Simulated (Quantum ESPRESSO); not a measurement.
Runs of Quantum ESPRESSO 7.5 on GaN. The structure is cubic, space group F-43m (No. 216). Conventional cell: a = 4.507 Å, b = 4.507 Å, c = 4.507 Å, α = 90.00°, β = 90.00°, γ = 90.00°. Ga (site symmetry -43m) is surrounded by 4 N at 1.95 Å. N (site symmetry -43m) has 4 Ga at 1.95 Å as nearest neighbours. The cell is a database's computed one.

| level | smearing | share of exact exchange | q mesh for exact exchange | cutoff for exact exchange | SCF threshold | gap on the mesh (eV) |
| --- | --- | --- | --- | --- | --- | --- |
| PBE0 | fixed | 0.05 | 4 × 4 × 4 | 2394.6 eV | 1e-07 Ry | 2.11 |
| PBE0 | fixed | 0.5 | 4 × 4 × 4 | 2394.6 eV | 1e-07 Ry | 5.44 |
| PBE0 | fixed | 0.1 | 4 × 4 × 4 | 2394.6 eV | 1e-07 Ry | (b) |
| PBE | fermi-dirac 0.05 eV | - | - | - | 4e-10 Ry | 1.76 |
| PBE0 | fixed | 0.35 | 4 × 4 × 4 | 2394.6 eV | 1e-07 Ry | (a) |
| PBE0 | fixed | 0.25 | 4 × 4 × 4 | 2394.6 eV | 1e-07 Ry | 3.55 |
| PBE0 | fixed | 0.15 | 4 × 4 × 4 | 2394.6 eV | 1e-07 Ry | 2.82 |

Alike in all rows: task single point; potentials or basis SG15 PBE 1.2; no spin polarisation; cell as given; k mesh 4 × 4 × 4; cutoff (eV) 1197; the mesh is coarse, so values aren't converged.

Question: Estimate the missing entries.

Answer: (a) 4.30; (b) 2.46.

Caveats: all runs use coarse meshes.

A k mesh can miss the band edges, and the runs leave out spin-orbit coupling on Ga.

Wall-clock times with 2 atoms in the input: PBE single point, 2.7 s; PBE0 single point (5 runs), 53 s to 1.7 min each. They ran on 2 MPI ranks of Arm Neoverse V2. Launch command of the longest: `OMP_NUM_THREADS=1 mpirun -n 2 pw.x -nk 2 -in pw.in > pw.out`. The times give a sense of scale, and aren't a controlled comparison. The hosts were shared with other jobs, which can slow a run.
